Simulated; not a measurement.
**CaMn2As2**

Level of theory: DFT, PBE with spin–orbit coupling, two-component spinors; plane waves to 420 eV with PAW datasets, 8×8×4 k-mesh, Gaussian smearing of 0.05 eV. The datasets are the program's generated set soft_2.

```
CELL_PARAMETERS angstrom
3.98268 0.00000 0.00000
-1.99134 3.44910 0.00000
0.00000 0.00000 6.99630
ATOMIC_POSITIONS crystal
As 0.66667 0.33333 0.72869
As 0.33333 0.66667 0.27131
Ca 0.00000 0.00000 0.00000
Mn 0.33333 0.66667 0.61509
Mn 0.66667 0.33333 0.38491
```

The chain of runs began from a structure of the Materials Project database, expanded in volume; all values here are this work's own. Such entries can be computed or ordered models and not known phases.

Magnetic state: ferromagnetic, site spin moments Mn 2.40 μB, along [001] (Cartesian), which lowers the symmetry.

Q: Which orbitals carry the states at the Fermi level, and how many states are there?

A: Within 0.1 eV of it: Mn 3d 77 %, As 4p 19 % (shares among the projected shells). The density of states at the Fermi level is about 3.7 states/eV per cell, averaged over 0.3 eV.

Density of states (tetrahedra, averaged over 0.3 eV; states/eV per cell of 5 atoms; energy in eV from the Fermi level; projections on Löwdin-orthogonalised atomic orbitals, summed over sites):

| E | total | Mn 3d | As 4p | Mn 4s | Ca 4s | As 4s |
| --- | --- | --- | --- | --- | --- | --- |
| -5.50 | 0.0 | 0.0 | 0.0 | 0.0 | 0.0 | 0.0 |
| -5.20 | 0.5 | 0.1 | 0.3 | 0.1 | 0.0 | 0.0 |
| -4.90 | 3.4 | 0.6 | 2.1 | 0.4 | 0.2 | 0.1 |
| -4.60 | 4.7 | 0.8 | 3.0 | 0.6 | 0.2 | 0.1 |
| -4.30 | 3.1 | 0.5 | 2.0 | 0.3 | 0.1 | 0.1 |
| -4.00 | 1.6 | 0.5 | 0.9 | 0.1 | 0.1 | 0.0 |
| -3.70 | 4.2 | 1.7 | 2.2 | 0.1 | 0.1 | 0.0 |
| -3.40 | 5.5 | 2.4 | 2.8 | 0.1 | 0.1 | 0.1 |
| -3.10 | 5.3 | 1.7 | 3.2 | 0.1 | 0.0 | 0.0 |
| -2.80 | 4.6 | 1.3 | 3.1 | 0.0 | 0.0 | 0.0 |
| -2.50 | 5.7 | 1.8 | 3.7 | 0.0 | 0.0 | 0.0 |
| -2.20 | 5.5 | 3.8 | 1.4 | 0.0 | 0.0 | 0.0 |
| -1.90 | 4.5 | 3.8 | 0.4 | 0.0 | 0.0 | 0.0 |
| -1.60 | 4.2 | 3.7 | 0.2 | 0.0 | 0.0 | 0.0 |
| -1.30 | 4.0 | 3.6 | 0.2 | 0.0 | 0.0 | 0.0 |
| -1.00 | 2.6 | 2.2 | 0.2 | 0.0 | 0.0 | 0.0 |
| -0.70 | 4.3 | 3.4 | 0.4 | 0.0 | 0.0 | 0.1 |
| -0.40 | 6.3 | 4.9 | 0.7 | 0.1 | 0.0 | 0.0 |
| -0.10 | 3.9 | 2.7 | 0.6 | 0.1 | 0.0 | 0.0 |
| 0.20 | 3.1 | 1.9 | 0.6 | 0.0 | 0.0 | 0.0 |
| 0.50 | 2.9 | 1.8 | 0.6 | 0.0 | 0.0 | 0.0 |
| 0.80 | 4.1 | 3.0 | 0.6 | 0.0 | 0.1 | 0.0 |
| 1.10 | 6.8 | 5.2 | 1.0 | 0.1 | 0.1 | 0.0 |
| 1.40 | 4.6 | 3.3 | 0.7 | 0.1 | 0.0 | 0.0 |
| 1.70 | 3.8 | 2.6 | 0.5 | 0.1 | 0.0 | 0.0 |
| 2.00 | 2.5 | 1.5 | 0.4 | 0.0 | 0.0 | 0.0 |
| 2.30 | 1.7 | 0.9 | 0.3 | 0.0 | 0.0 | 0.0 |
| 2.60 | 3.5 | 1.8 | 0.6 | 0.0 | 0.1 | 0.1 |
| 2.90 | 2.0 | 0.4 | 0.2 | 0.1 | 0.1 | 0.1 |
| 3.20 | 2.5 | 0.4 | 0.2 | 0.1 | 0.1 | 0.1 |
| 3.50 | 3.6 | 0.4 | 0.3 | 0.2 | 0.2 | 0.1 |
| 3.80 | 3.8 | 0.4 | 0.3 | 0.3 | 0.2 | 0.1 |
| 4.10 | 4.4 | 0.3 | 0.2 | 0.4 | 0.2 | 0.1 |
| 4.40 | 5.6 | 0.3 | 0.3 | 0.5 | 0.2 | 0.1 |
| 4.70 | 6.5 | 0.3 | 0.3 | 0.5 | 0.3 | 0.1 |
| 5.00 | 5.6 | 0.2 | 0.3 | 0.4 | 0.4 | 0.1 |
| 5.30 | 4.7 | 0.2 | 0.4 | 0.4 | 0.5 | 0.1 |
| 5.60 | 3.1 | 0.1 | 0.3 | 0.3 | 0.3 | 0.1 |
| 5.90 | 2.0 | 0.1 | 0.1 | 0.3 | 0.2 | 0.0 |

Site moments are of spin, integrated over Gaussian weights of 0.5 Å, which gives about a tenth less on f atoms than spheres do. No antiparallel order was tried.

The run behind this (5 atoms in its input, 3 SCF iterations) took 79 s of wall time on 4 threads of Intel Xeon 6975P-C (Granite Rapids), with a peak memory of 1.8 GiB. Command: `dft run input.yaml --threads 4 --pin off --max-ram 7168MiB --backend cpu --events-out ev --progress --plain --runs-dir out`. The host was shared with other jobs. The program was a development build.
